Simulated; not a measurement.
# Two self-consistent states of YbMn2Ge2

Aim: solve YbMn2Ge2 (a crystal from a database, its volume scaled a little) from each of its saved states, at one geometry and mesh, and see which is lowest and how they differ.

All numbers below are computed with an electronic-structure code (DFT, PBE, with U_eff = 2.09 eV on Mn d, plane waves, PAW).

**1. The structure**

It takes space group I4/mmm (No. 139, tetragonal). The conventional cell has a = 3.997 Å, b = 3.997 Å, c = 10.815 Å, α = 90.00°, β = 90.00°, γ = 90.00°. Ge (site symmetry 4mm) is surrounded by 1 Ge at 2.46 Å and 4 Mn at 2.48 Å. Mn (site symmetry -4m2) is surrounded by 4 Ge at 2.48 Å and 4 Mn at 2.83 Å. Yb (site symmetry 4/mmm) is surrounded by 8 Ge at 3.08 Å and 8 Mn at 3.36 Å.

Coordinates:

```
Ge Mn Yb
1.0
    -1.99843    1.99843    5.40770
     1.99843   -1.99843    5.40770
     1.99843    1.99843   -5.40770
Ge Mn Yb
2 2 1
Direct
  0.38630 0.38630 0.00000
  0.61370 0.61370 0.00000
  0.75000 0.25000 0.50000
  0.25000 0.75000 0.50000
  0.00000 0.00000 0.00000
```

The states: A, Mn3 up, Mn4 up (collinear spin); B, Mn3 up, Mn4 down (collinear spin). Each run reads its own saved solution as saved_state.

**2. State A: the run**

The input, input.yaml:

```yaml
crystal:
  lattice:
    - [-1.99842936, 1.99842936, 5.40770082]
    - [1.99842936, -1.99842936, 5.40770082]
    - [1.99842936, 1.99842936, -5.40770082]
  atoms:
    - { symbol: Ge, position: [0.3863, 0.3863, 0.0] }
    - { symbol: Ge, position: [0.6137, 0.6137, 0.0] }
    - { symbol: Mn, position: [0.75, 0.25, 0.5], spin: 4.5 }
    - { symbol: Mn, position: [0.25, 0.75, 0.5], spin: 4.5 }
    - { symbol: Yb, position: [0.0, 0.0, 0.0], spin: 1.0 }
  symmetry: { detect: false, time_reversal: true }
kpoints:
  mp_grid: { grid: [6, 6, 6], shift: [0, 0, 0] }
magnetization:
  spin_polarized: true
scf:
  occupations: { method: tetrahedron }
  lower_state_search: "off"
  max_iter: 200
hamiltonian:
  pseudopotentials: { kind: paw }
  xc: pbe
  hubbard:
    projectors: all-electron-ortho-atomic
    sites: [{ species: Mn, l: d, u_eff: 2.09 }]
basis:
  ecutwfc: 420
  fft_grid_basis: typed
output:
  forces: true
  stress: true
  eigenvalues: true
  bader: true
  populations: true
  elf: true
  write_potential: true
  volumetric_format: npy
  dos:
    e_range: [-12, 8]
    de: 0.05
    projected: { site_lists: { Ge: [Ge], Mn: [Mn], Yb: [Yb] } }
  write_density: true
checkpoint:
  read: saved_state
```

Command:

```
$ dft run input.yaml --threads 1 --pin off --max-ram 2560MiB --backend cpu --events-out ev --progress --plain --runs-dir out
```

**4. Run from state B**

input.yaml, as its differences from that of step 2:

```diff
@@ -8,5 +8,5 @@
     - { symbol: Ge, position: [0.6137, 0.6137, 0.0] }
-    - { symbol: Mn, position: [0.75, 0.25, 0.5], spin: 4.5 }
-    - { symbol: Mn, position: [0.25, 0.75, 0.5], spin: 4.5 }
-    - { symbol: Yb, position: [0.0, 0.0, 0.0], spin: 1.0 }
+    - { symbol: Mn, position: [0.75, 0.25, 0.5] }
+    - { symbol: Mn, position: [0.25, 0.75, 0.5] }
+    - { symbol: Yb, position: [0.0, 0.0, 0.0] }
   symmetry: { detect: false, time_reversal: true }
@@ -14,2 +14,16 @@
   mp_grid: { grid: [6, 6, 6], shift: [0, 0, 0] }
+  band_path:
+    path:
+      - [0.0, 0.0, 0.0]
+      - [0.0, 0.0, 0.5]
+      - [0.25, 0.25, 0.25]
+      - [0.0, 0.5, 0.0]
+      - [0.0, 0.0, 0.0]
+      - [0.5, 0.5, -0.5]
+      - [0.28414226, 0.71585774, -0.28414226]
+      - [-0.28414226, 0.28414226, 0.28414226]
+      - [0.0, 0.0, 0.0]
+      - [0.0, 0.0, 0.5]
+      - [-0.06828453, 0.06828453, 0.5]
+    npoints: 14
 magnetization:
```

(Steps that only read results are left out.)

**Question.** What will these runs give? Wanted: for each run, free energy; largest site moment; size of the net moment; gap; pressure; largest force.

**Answer**, as computed:

```
state  free energy (meV/atom)  largest site moment (μB)  size of the net moment (μB/cell)  gap (eV)  pressure (GPa)  largest force (eV/Å)  SCF cycles
    A                    57.0                      3.66                              7.48     metal            10.4                  0.58          14
    B                     0.0                      3.54                              0.00     metal             8.4                  0.26          12
```

What this shows: State B lies lowest, 57.0 meV per atom under state A. At the same volume their pressures differ by 2.0 GPa. Every run converged, so convergence alone does not show that a state is the lowest.

Limits of this run: empty levels are not fully converged; the k mesh is coarse for a cell without a gap; forces and stress under tetrahedra may miss the slope of the energy.

Timing: of two timed runs behind this (inputs of 5 atoms), the shorter took 4.5 min of wall time and the longer 4.6 min, on one thread of Arm Neoverse V2. The hosts were shared, so the times are rough. The program was a development build.
